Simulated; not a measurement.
# Co3Si: a one-atom displacement scan

This session takes Co3Si and sets out to measure how stiffly atom 7 (Si) is held.

Computed with an electronic-structure code (DFT PBEsol, scalar-relativistic, plane waves, PAW, unless a step's input says otherwise).

1 further run of the same task is left out (set aside as unsound or not needed). Runs told in other sessions of the task aren't counted.

## (1) The structure to begin with

Symmetry: P6_3/mmc, No. 194, hexagonal system. The conventional cell has a = 4.889 Å, b = 4.889 Å, c = 3.904 Å, α = 90.00°, β = 90.00°, γ = 120.00°. Around Co (site symmetry mm2) lie 8 Co at 2.41 to 2.45 Å and 4 Si at 2.41 to 2.44 Å. Si (site symmetry -6m2) is surrounded by 12 Co at 2.41 to 2.44 Å.

As a file:

```
CELL_PARAMETERS angstrom
4.88913 0.00000 0.00000
-2.44457 4.23411 0.00000
0.00000 0.00000 3.90407
ATOMIC_POSITIONS crystal
Co 0.16642 0.33284 0.75000
Co 0.66716 0.83358 0.75000
Co 0.16642 0.83358 0.75000
Co 0.83358 0.66716 0.25000
Co 0.33284 0.16642 0.25000
Co 0.83358 0.16642 0.25000
Si 0.66667 0.33333 0.75000
Si 0.33333 0.66667 0.25000
```

It goes back to an entry of the Materials Project, which need not be the stable form.

This cell was relaxed beforehand with the same method: volume 10.10 Å³/atom, gap on the mesh none (metal).

## (2) Zero of energy

The reference gives a free energy of -31803.7913 eV, pressure 0.07 GPa, largest force 0.012 eV/Å and gap on the mesh none (metal). It was computed beforehand with the settings of the runs below.

## (3) The scan: a one-atom displacement scan

Atom 7 (Si) is moved by x along the Cartesian unit vector (0.000, 0.586, -0.810); the cell and all other atoms stay fixed. Forces below are components along that vector, summed over the moved atoms. In a periodic cell its images move with it.

## (4) x = -0.600 Å

File input.yaml:

```yaml
crystal:
  lattice:
    - [4.8891302239, 0.0, 0.0]
    - [-2.4445651119, 4.2341109763, 0.0]
    - [0.0, 0.0, 3.9040737741]
  atoms:
    - { symbol: Co, position: [0.1664189026, 0.3328378052, 0.75] }
    - { symbol: Co, position: [0.6671621948, 0.8335810974, 0.75] }
    - { symbol: Co, position: [0.1664189026, 0.8335810974, 0.75] }
    - { symbol: Co, position: [0.8335810974, 0.6671621948, 0.25] }
    - { symbol: Co, position: [0.3328378052, 0.1664189026, 0.25] }
    - { symbol: Co, position: [0.8335810974, 0.1664189026, 0.25] }
    - { symbol: Si, position: [0.6251120691, 0.2502241381, 0.8744787447] }
    - { symbol: Si, position: [0.3333333333, 0.6666666667, 0.25] }
basis:
  ecutwfc: 420
kpoints:
  mp_grid: { grid: [12, 12, 10] }
hamiltonian:
  xc: pbesol
scf:
  occupations: { method: gaussian, width: 0.15 }
output:
  forces: true
  stress: true
  eigenvalues: true
```

Command:

```sh
> dft run input.yaml --threads 2 --pin off --max-ram 5120MiB --backend cpu --events-out ev --progress --plain --runs-dir out
```

## (5) At x = 0.480 Å

Changes to input.yaml since step 4:

```diff
@@ -12,3 +12,3 @@
     - { symbol: Co, position: [0.8335810974, 0.1664189026, 0.25] }
-    - { symbol: Si, position: [0.6251120691, 0.2502241381, 0.8744787447] }
+    - { symbol: Si, position: [0.6999103448, 0.3998206895, 0.6504170043] }
     - { symbol: Si, position: [0.3333333333, 0.6666666667, 0.25] }
```

## (6) At x = -0.360 Å

Changes to input.yaml since step 5:

```diff
@@ -12,3 +12,3 @@
     - { symbol: Co, position: [0.8335810974, 0.1664189026, 0.25] }
-    - { symbol: Si, position: [0.6999103448, 0.3998206895, 0.6504170043] }
+    - { symbol: Si, position: [0.6417339081, 0.2834678162, 0.8246872468] }
     - { symbol: Si, position: [0.3333333333, 0.6666666667, 0.25] }
```

## (7) Point x = 0.240 Å

Changes to input.yaml since step 6:

```diff
@@ -12,3 +12,3 @@
     - { symbol: Co, position: [0.8335810974, 0.1664189026, 0.25] }
-    - { symbol: Si, position: [0.6417339081, 0.2834678162, 0.8246872468] }
+    - { symbol: Si, position: [0.6832885057, 0.3665770114, 0.7002085021] }
     - { symbol: Si, position: [0.3333333333, 0.6666666667, 0.25] }
```

## (8) x = -0.120 Å

Changes to input.yaml since step 7:

```diff
@@ -12,3 +12,3 @@
     - { symbol: Co, position: [0.8335810974, 0.1664189026, 0.25] }
-    - { symbol: Si, position: [0.6832885057, 0.3665770114, 0.7002085021] }
+    - { symbol: Si, position: [0.6583557471, 0.3167114943, 0.7748957489] }
     - { symbol: Si, position: [0.3333333333, 0.6666666667, 0.25] }
```

## (9) Point x = 0.600 Å

Changes to input.yaml since step 8:

```diff
@@ -12,3 +12,3 @@
     - { symbol: Co, position: [0.8335810974, 0.1664189026, 0.25] }
-    - { symbol: Si, position: [0.6583557471, 0.3167114943, 0.7748957489] }
+    - { symbol: Si, position: [0.7082212643, 0.4164425285, 0.6255212553] }
     - { symbol: Si, position: [0.3333333333, 0.6666666667, 0.25] }
```

## (10) At x = -0.480 Å

Changes to input.yaml since step 9:

```diff
@@ -12,3 +12,3 @@
     - { symbol: Co, position: [0.8335810974, 0.1664189026, 0.25] }
-    - { symbol: Si, position: [0.7082212643, 0.4164425285, 0.6255212553] }
+    - { symbol: Si, position: [0.6334229886, 0.2668459772, 0.8495829957] }
     - { symbol: Si, position: [0.3333333333, 0.6666666667, 0.25] }
```

## (11) At x = 0.360 Å

Changes to input.yaml since step 10:

```diff
@@ -12,3 +12,3 @@
     - { symbol: Co, position: [0.8335810974, 0.1664189026, 0.25] }
-    - { symbol: Si, position: [0.6334229886, 0.2668459772, 0.8495829957] }
+    - { symbol: Si, position: [0.6915994252, 0.3831988505, 0.6753127532] }
     - { symbol: Si, position: [0.3333333333, 0.6666666667, 0.25] }
```

## (12) Point x = -0.240 Å

Changes to input.yaml since step 11:

```diff
@@ -12,3 +12,3 @@
     - { symbol: Co, position: [0.8335810974, 0.1664189026, 0.25] }
-    - { symbol: Si, position: [0.6915994252, 0.3831988505, 0.6753127532] }
+    - { symbol: Si, position: [0.6500448276, 0.3000896552, 0.7997914979] }
     - { symbol: Si, position: [0.3333333333, 0.6666666667, 0.25] }
```

(Steps that only read results are left out.)

Before running it: what results should come out?

**Answer**, as computed:

| quantity | value |
| --- | --- |
| force constant along x, from the points at -0.120, 0 and 0.240 Å | 10.53 eV/Å² |

In words: Near the site the force constant is 10.53 eV/Å²; for the mass of Si against a rigid frame that is a vibration of about 319 cm⁻¹. The step of 0.24 Å is wide, so anharmonic terms mix in. The undisturbed cell stays the lowest of the sampled points. The well is lopsided: x = 0.600 Å costs 2526 meV against 2201 meV on the other side, and the dearer side brings atoms closer together. Spin polarisation is off in the runs that give these values; a magnetic solution could lie lower.

Cost: 10 of the runs behind this (PBEsol single point; inputs of 8 atoms) took 5.5 to 36 s of wall time each (median 31 s), on 2 threads of AMD EPYC 9R45 (Zen 5). The hosts were shared with other jobs. The program was a development build.
